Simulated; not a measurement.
## ZnSeO₄ — ¹⁷O NMR of the central transition

Cell: a Materials Project structure (computed, not necessarily an observed phase).

Space group Pnma (No. 62); a = 9.0635, b = 6.7152, c = 4.9156 Å.

```csv
site,Wyckoff,site symmetry,x,y,z
Zn,4a,-1,0.0000,0.0000,0.0000
Se,4c,.m.,0.8191,0.2500,0.4709
O9,8d,1,0.8750,0.0435,0.3248
O10,4c,.m.,0.8760,0.2500,0.7921
O12,4c,.m.,0.8654,0.7500,0.9337
```

One atom of each set is listed.

The numbers come from a DFT calculation (LDA, plane waves and PAW, scalar-relativistic, 420 eV cutoff, Γ-centred 3×3×4 k-points, Fermi–Dirac smearing 0.02 eV).

¹⁷O has I = 5/2 and Q = -25.58 mb (Pyykkö 2018); at 14.1 T its Larmor frequency is ν₀ = 81.4 MHz. Only the quadrupole interaction is simulated: positions count from each site's isotropic chemical shift, and J coupling is left out, as are shift anisotropy and dipolar coupling, which fast spinning averages.

(1) Simulate the second-order pattern (fast magic-angle spinning, Gaussian broadening 0.6 kHz) of site O9 (1 Se at 1.64 Å, 1 Zn at 1.98 Å, angle 131°).

Results:

(1) The calculation gives C_Q = -10.7 MHz and η = 0.31, so ν_Q = 1.60 MHz and the centre of gravity lies at -106 ppm (-8.67 kHz).

(offset (kHz), height): (-22.32, 0), (-21.60, 1), (-20.89, 7), (-20.18, 8), (-19.46, 8), (-18.75, 8), (-18.03, 9), (-17.32, 9), (-16.61, 9), (-15.89, 11), (-15.18, 29), (-14.46, 39), (-13.75, 44), (-13.04, 54), (-12.32, 84), (-11.61, 86), (-10.90, 67), (-10.18, 61), (-9.47, 59), (-8.75, 58), (-8.04, 59), (-7.33, 62), (-6.61, 67), (-5.90, 80), (-5.18, 100), (-4.47, 79), (-3.76, 65), (-3.04, 57), (-2.33, 52), (-1.62, 36), (-0.90, 3), (-0.19, 0)

At O9 V_zz points along the shorter of its two bonds, to Se (within 5°).

Timing: the run behind this (24 atoms in its input) took 56 s of wall time on one thread of Arm Neoverse V1. Command: `dft run input.yaml --threads 1 --pin off --max-ram 2560MiB --backend cpu --events-out ev --progress --plain --runs-dir out`. The host was shared, so the time is rough. The program was a development build.
